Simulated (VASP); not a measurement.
# BAs: GW0, energies updated in G on PBE, bands on a path

BAs, F-43m (no. 216), 2 atoms in the cell. PBE, GW bands on a path; PAW potentials As_GW, B_GW (PBE set).

GW scheme: evGW0; Iterations: 3; Orbital cutoff (eV): 400; Response cutoff (eV): 160; Empty bands, in units of the plane waves under the response cutoff: 1; Frequency points: 96.

## Input

INCAR.step1:
```
  PREC = Accurate
  ENCUT = 400
  ISMEAR = 0
  SIGMA = 0.05
  LASPH = True
  LREAL = False
  GGA = PE
  ALGO = Normal
  EDIFF = 1E-8
  NELM = 150
  LWAVE = True
  LCHARG = False
  KPAR = 4
```

INCAR.step2, as INCAR.step1 but for:
```
- ALGO = Normal
- NELM = 150
+ ALGO = Exact
+ NELM = 1
+ ISTART = 1
+ NBANDS = 128
+ LOPTICS = True
```

INCAR.step3:
```
  PREC = Accurate
  ENCUT = 400
  ISMEAR = 0
  SIGMA = 0.05
  LASPH = True
  LREAL = False
  GGA = PE
  ALGO = EVGW0
  NBANDS = 128
  NBANDSGW = 12
  ENCUTGW = 160
  NOMEGA = 96
  PRECFOCK = Fast
  ISTART = 1
  LWAVE = False
  LCHARG = False
  NELMGW = 3
  OMEGAMAX = 20
  KPAR = 4
```

KPOINTS:
```
k-points
0
Gamma
  6 6 6
```

KPOINTS_OPT:
```
path GXWKGLUWLK,UX
12
line-mode
reciprocal
 0.0000000000  0.0000000000  0.0000000000  G
 0.5000000000  0.0000000000  0.5000000000  X

 0.5000000000  0.0000000000  0.5000000000  X
 0.5000000000  0.2500000000  0.7500000000  W

 0.5000000000  0.2500000000  0.7500000000  W
 0.3750000000  0.3750000000  0.7500000000  K

 0.3750000000  0.3750000000  0.7500000000  K
 0.0000000000  0.0000000000  0.0000000000  G

 0.0000000000  0.0000000000  0.0000000000  G
 0.5000000000  0.5000000000  0.5000000000  L

 0.5000000000  0.5000000000  0.5000000000  L
 0.6250000000  0.2500000000  0.6250000000  U

 0.6250000000  0.2500000000  0.6250000000  U
 0.5000000000  0.2500000000  0.7500000000  W

 0.5000000000  0.2500000000  0.7500000000  W
 0.5000000000  0.5000000000  0.5000000000  L

 0.5000000000  0.5000000000  0.5000000000  L
 0.3750000000  0.3750000000  0.7500000000  K

 0.6250000000  0.2500000000  0.6250000000  U
 0.5000000000  0.0000000000  0.5000000000  X
```

POSCAR:
```
BAs
1.0
    0.0000000000      2.3885000000      2.3885000000
    2.3885000000      0.0000000000      2.3885000000
    2.3885000000      2.3885000000      0.0000000000
As B
1 1
Direct
    0.7500000000      0.7500000000      0.7500000000
    0.0000000000      0.0000000000      0.0000000000
```

Commands (each step's output is kept before the next begins):
```
cat potpaw_PBE.64/As_GW/POTCAR potpaw_PBE.64/B_GW/POTCAR > POTCAR
cp INCAR.step1 INCAR
mpirun -np 4 vasp_std > vasp.out
rm KPOINTS_OPT
cp INCAR.step2 INCAR
mpirun -np 4 vasp_std > vasp.out
cp INCAR.step3 INCAR
mpirun -np 4 vasp_std > vasp.out
```

## Result

- Quasiparticle gap on the path (eV): 1.79
- Starting gap on the path (eV): 1.17
- Direct quasiparticle gap on the path (eV): 4.20
- Direct starting gap on the path (eV): 3.27
- Correction of the gap between the band edges on the mesh (eV): 0.70
- Shift of the valence top (eV): -0.63
- Shift of the conduction bottom (eV): 0.06

Band edges at the points of the path that lie on the mesh, from the valence top (eV):

| point | highest filled, start | highest filled, quasiparticle | lowest empty, start | lowest empty, quasiparticle |
|---|---|---|---|---|
| G | 0.00 | 0.00 | 3.27 | 4.20 |
| X | -4.08 | -4.28 | 1.43 | 2.01 |
| L | -1.82 | -1.91 | 2.68 | 3.59 |

The bands on the path are those of PBE moved by quasiparticle shifts. At path points that lie on the mesh the shifts are the computed ones, and between them they are interpolated.

VASP 6.6.1 took 223 s on 4 cores (AMD EPYC 9R45 (Zen 5)), a shared host.
